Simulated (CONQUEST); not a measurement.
Crystal: TePd.

```
Te Pd
1.0
     4.15210    0.00000    0.00000
     0.00000    5.67190    0.00000
     0.00000    0.00000    7.19165
Te Pd
4 4
Cartesian
  0.0000 4.2539 2.3972
  2.0760 4.2539 5.9930
  0.0000 1.4180 4.7944
  2.0760 1.4180 1.1986
  0.0000 2.8359 0.0000
  2.0760 2.8359 3.5958
  0.0000 0.0000 0.0000
  2.0760 0.0000 3.5958
```

Base run:

| Item | Value |
| --- | --- |
| Program | CONQUEST 1.3 |
| Functional | PBE |
| Potentials or basis | PseudoDojo NC PBE, DZ, grid cutoff 120 Ha |
| k mesh | 5 × 4 × 3 |
| Occupations | fermi-dirac, width 0.05 eV |
| Spin | no spin polarisation |

Its results: band gap on the k mesh none (metal or under the smearing width); pressure 7.6 GPa.

Question: After a change of settings the same cell gave: band gap on the k mesh none (metal or under the smearing width); pressure 20.4 GPa. Which change was it?
A. potentials or basis from PseudoDojo NC PBE, DZ, grid cutoff 120 Ha to PseudoDojo NC PBE, SZP, grid cutoff 120 Ha
B. potentials or basis from PseudoDojo NC PBE, DZ, grid cutoff 120 Ha to PseudoDojo NC PBE, DZP, grid cutoff 120 Ha
C. potentials or basis from PseudoDojo NC PBE, DZ, grid cutoff 120 Ha to PseudoDojo NC PBE, SZ, grid cutoff 120 Ha

Answer: C.

Caveats: the atomic basis is small; the box holds several primitive cells, so bands are folded and the points are those of the box's own zone; the basis of atomic orbitals isn't converged, which shifts pressures, moduli and gaps; so large a pressure means that the cell lies far from this level's equilibrium, or that cutoff or potentials fall short (some runs).

Run times: 4 timed runs behind this (PBE single point) needed 34 to 82 s of wall time each, on one thread of Intel Xeon Platinum 8488C (Sapphire Rapids). Launch command: `OMP_NUM_THREADS=1 Conquest`. The hosts were shared, so the times are rough.
